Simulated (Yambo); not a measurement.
Input of a Yambo 5.3.0 run:

The input g0w00.in:

```
gw0
dyson
el_el_corr
rim_cut
HF_and_locXC
ppa
em1d
RandQpts= 1000000
RandGvec= 50 RL
EXXRLvcs= 72 Ry
VXCRLvcs= 72 Ry
Chimod= "HARTREE"
% BndsRnXp
 1 | 110 |
%
NGsBlkXp= 6 Ry
% LongDrXp
 1 | 1 | 1 |
%
PPAPntXp= 27.21138 eV
% GbndRnge
 1 | 110 |
%
GTermKind= "BG"
DysSolver= "n"
ExtendOut
% QPkrange
 1 | 1 | 9 | 13 |
 8 | 8 | 9 | 13 |
%
```

File scf.in:

```
&CONTROL
  calculation = 'scf'
  prefix = 'pwscf'
  outdir = './tmp'
  pseudo_dir = './pseudo'
/
&SYSTEM
  ibrav = 0
  nat = 2
  ntyp = 2
  ecutwfc = 72
  nbnd = 16
  occupations = 'smearing'
  smearing = 'fd'
  degauss = 0.00367493
  force_symmorphic = .true.
/
&ELECTRONS
  conv_thr = 4d-10
  electron_maxstep = 120
  mixing_beta = 0.5
/
ATOMIC_SPECIES
Sn   118.7100 Sn.upf
S     32.0600 S.upf
CELL_PARAMETERS angstrom
   0.0000000000    3.1756406252    3.1756406252
   3.1756406252    0.0000000000    3.1756406252
   3.1756406252    3.1756406252    0.0000000000
ATOMIC_POSITIONS crystal
Sn     0.0000000000    0.0000000000    0.0000000000
S      0.2500000000    0.2500000000    0.2500000000
K_POINTS automatic
8 8 8 0 0 0
```

The input nscf.in:

```
&CONTROL
  calculation = 'nscf'
  prefix = 'pwscf'
  outdir = './tmp'
  pseudo_dir = './pseudo'
/
&SYSTEM
  ibrav = 0
  nat = 2
  ntyp = 2
  ecutwfc = 72
  nbnd = 110
  occupations = 'smearing'
  smearing = 'fd'
  degauss = 0.00367493
  force_symmorphic = .true.
/
&ELECTRONS
  conv_thr = 1d-08
  diago_full_acc = .true.
  diago_thr_init = 1d-06
/
ATOMIC_SPECIES
Sn   118.7100 Sn.upf
S     32.0600 S.upf
CELL_PARAMETERS angstrom
   0.0000000000    3.1756406252    3.1756406252
   3.1756406252    0.0000000000    3.1756406252
   3.1756406252    3.1756406252    0.0000000000
ATOMIC_POSITIONS crystal
Sn     0.0000000000    0.0000000000    0.0000000000
S      0.2500000000    0.2500000000    0.2500000000
K_POINTS automatic
4 4 4 0 0 0
```

Potentials or basis: PseudoDojo 0.4.1 SR PBEsol standard.

Command:

```console
$ OMP_NUM_THREADS=1 pw.x -in scf.in > scf.out
$ OMP_NUM_THREADS=1 pw.x -in nscf.in > nscf.out
$ cd tmp/pwscf.save; p2y; mv SAVE ../..; cd ../..
$ OMP_NUM_THREADS=1 yambo
$ OMP_NUM_THREADS=1 yambo -F g0w00.in -J g0w00 -C g0w00_out
```

(1) What does it give for the band gap on the k mesh, mean-field level?

Answers

(1) none (metal or under the smearing width).

Caveat: the k mesh is coarse (spacing up to 0.43 Å⁻¹), so the values aren't converged; the potentials hold a filled d shell without the s and p states of that shell, which can shift GW gaps by tenths of an eV, either way; the plasmon-pole model is rough for a metal; the ground state has no gap, which makes the many-body step unreliable; this version prints the column dSc/dw multiplied by 27.2; the terminator is approximate in this version, by hundredths of an eV.

Timing: the Yambo run behind this (2 atoms in its input) needed 3.3 min of wall time on one thread of Arm Neoverse V2. The host was shared with other jobs. The ground-state run before it isn't counted.
